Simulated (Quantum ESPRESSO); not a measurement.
**GaS under changes of volume**

One of the cells (22.463 Å³/atom); the others are scaled copies at fixed shape and fractional positions:

```
Ga S
1.0
     1.80182    1.04028    7.98931
    -1.80182    1.04028    7.98931
     0.00000   -2.08057    7.98931
Ga S
2 2
Direct
  0.05082 0.05082 0.05082
  0.94918 0.94918 0.94918
  0.76195 0.76195 0.76195
  0.23805 0.23805 0.23805
```

Measurements of this composition are mostly on another form, of space group No. 194.

- Program: Quantum ESPRESSO 7.5
- Functional: PBEsol
- Potentials or basis: GBRV 1.5 PBEsol
- Cutoff: 762 eV
- Density cutoff: 6095 eV
- k mesh: 9 × 9 × 9
- Occupations: fermi-dirac, width 0.05 eV
- Spin: no spin polarisation

| volume (Å³/atom) | energy over the lowest point (meV/atom) | pressure (GPa) | gap on the mesh (eV) |
| --- | --- | --- | --- |
| 21.115 | ? | ? | ? |
| 21.564 | 5.21 | 2.4 | 1.81 |
| 22.014 | 0.55 | 0.9 | 1.74 |
| 22.463 | 0.00 | -0.5 | 1.64 |
| 22.912 | 3.11 | -1.8 | 1.54 |
| 23.361 | 9.50 | -2.9 | 1.45 |

Q: What does the run at 21.115 Å³/atom give?

A: Energy over the lowest point 14.43 meV/atom; pressure 4.1 GPa; gap on the mesh 1.78 eV.

Worked out: A Birch-Murnaghan fit of order 3 (a polynomial in V^(-2/3)) to the other rows has its minimum at 22.30 Å³/atom with B0 = V·E''(V) = 67 GPa and B' = 4.5 at fixed shape and positions, which overstates the stiffness. It gives 14.44 meV/atom at 21.115 Å³/atom, against the run's 14.43, and -dE/dV = 4.2 GPa, against 4.1. A parabola through the other rows of the gap, of slope -3.41 eV per unit of ln V there, extrapolates to 1.89 eV, against the run's 1.78.

Energies are extrapolated to zero smearing.

Caveats: an odd mesh through Γ misses points on the zone boundary, where band edges often lie. Spin-orbit coupling on Ga is left out.

Timing: 6 timed runs behind this (PBEsol single point; inputs of 4 atoms) took 9.9 to 11 min of wall time each (median 11 min), on 2 MPI ranks of Arm Neoverse V1. Launch command: `OMP_NUM_THREADS=1 mpirun -n 2 pw.x -nk 2 -in pw.in > pw.out`. The hosts were shared with other jobs, which can slow a run.
